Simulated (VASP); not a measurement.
Here is a VASP 6.6.1 calculation.

INCAR

```
PREC     = Accurate       # precision mode
ENCUT    = 600            # plane-wave cutoff, eV
EDIFF    = 1E-6           # SCF threshold, eV
ISMEAR   = 0              # smearing method
SIGMA    = 0.03           # smearing width, eV
LREAL    = F              # projectors in reciprocal space
LASPH    = T              # aspherical terms in the spheres
NELM     = 80             # most SCF steps
ALGO     = Normal         # electronic algorithm
ISIF     = 3              # what is computed and relaxed
LWAVE    = F              # write WAVECAR
LCHARG   = F              # write CHGCAR
IBRION   = 2              # ionic algorithm
NSW      = 90             # ionic steps
EDIFFG   = -0.01          # ionic threshold
LATTICE_CONSTRAINTS= .TRUE. .TRUE. .FALSE.
KPAR     = 4
```

File KPOINTS:

```
Automatic mesh
0
Gamma
  12 12 1
```

Contents of POSCAR:

```
MoSe2
1.0
    3.2880000000      0.0000000000      0.0000000000
   -1.6440000000      2.8474915300      0.0000000000
    0.0000000000      0.0000000000     27.6750000000
Se Mo
4 2
Direct
    0.3333333300      0.6666666700      0.3252032500
    0.3333333300      0.6666666700      0.4417344200
    0.6666666700      0.3333333300      0.5582655800
    0.6666666700      0.3333333300      0.6747967500
    0.6666666700      0.3333333300      0.3834688300
    0.3333333300      0.6666666700      0.6165311700
```

Potentials or basis: VASP PAW LDA potentials, release 64 (Se, Mo_sv).

Command:

```sh
$ cat potpaw_LDA.64/Se/POTCAR potpaw_LDA.64/Mo_sv/POTCAR > POTCAR
$ mpirun -np 4 vasp_std > vasp.out
```

Problem. Predict the relaxed cell.

Solution. a = 3.250 Å, b = 3.250 Å, c = 27.675 Å, α = 90.00°, β = 90.00°, γ = 120.00°.

Problem. Estimate the space group after relaxing (to 0.05 Å).

Solution. P-3m1 (No. 164).

Problem. What does it give for the relaxed volume?

Solution. 42.20 Å³/atom.

Forces on the atoms (eV/Å):
```
Se   0.000  0.000 -0.008
Se   0.000  0.000  0.008
Se   0.000  0.000 -0.008
Se   0.000  0.000  0.008
Mo   0.000  0.000 -0.003
Mo   0.000  0.000  0.003
```

LDA usually gives volumes a few per cent too small. Zero-point motion and thermal expansion aren't in these numbers.

Run time: the LDA cell relaxation behind this (6 atoms in its input) took 12 min on 4 MPI ranks of Intel Xeon Platinum 8259CL (Skylake/Cascade Lake). The host was shared with other jobs.
